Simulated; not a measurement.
## A point defect in MgO

Method: DFT PBE, scalar-relativistic, plane waves, PAW. (420 eV cutoff, 2×2×2 k-mesh, shifted by half a step, Gaussian smearing of 0.01 eV, collinear spin in charge 0 alone)

Host crystal, relaxed:

```cif
data_structure
_symmetry_space_group_name_H-M 'P 1'
_symmetry_Int_Tables_number 1
_cell_length_a 3.0077
_cell_length_b 3.0077
_cell_length_c 3.0077
_cell_angle_alpha 60.000
_cell_angle_beta 60.000
_cell_angle_gamma 60.000
_cell_volume 19.24
loop_
_atom_site_label
_atom_site_type_symbol
_atom_site_fract_x
_atom_site_fract_y
_atom_site_fract_z
_atom_site_occupancy
Mg1 Mg 0.00000 0.00000 0.00000 1
O1 O 0.50000 0.50000 0.50000 1
```

Supercell of 32 atoms, rows in host cell vectors: 1 -3 1; 1 1 1; -3 1 1. Atoms relax at the host's cell from a start displaced at random by 0.06 Å near the defect, so other minima may exist. The cell is small, so energies carry finite-size errors of tenths of an eV. The host's Kohn–Sham gap is 4.46 eV. Atoms are taken from and returned to the elements' standard states.

The defect is an interstitial at (0.250, 0.250, 0.250) of the host cell.

| charge | E_f at the valence band top (eV) | moment (μB) | largest move (Å) | atoms near the site |
| --- | --- | --- | --- | --- |
| 0 | 3.77 | 1.00 | 0.11 | 4 Mg at 1.88 Å, 4 O at 1.96 Å |

(1) Which element is it? Judge by the nearest distance in charge 0 and covalent radii.
A. H
B. Ag
C. Sc
D. Sr
E. Zn

## Answers

(1) A. The nearest neighbour is Mg at 1.88 Å, and the summed covalent radii with Mg are 2.86 Å for Ag, 1.72 Å for H, 3.11 Å for Sc, 3.36 Å for Sr, 2.63 Å for Zn, so H fits best. Bonds can miss such sums by a tenth of an ångström or more.

Run times: 7 of the runs behind this (inputs of 2 to 33 atoms) took 2.4 s to 1.7 min of wall time each (median 39 s), on 1 to 4 threads of Arm Neoverse V1 or virtual AMD Turin (Zen 5), where recorded. Of these: PBE single point (32 atoms), 2.4 s on 4 threads; PBE relaxation (3 runs, 33 atoms), 41 s to 1.7 min each on 4 threads. This isn't a like-for-like benchmark. Some machines were shared, and the program was a development build.
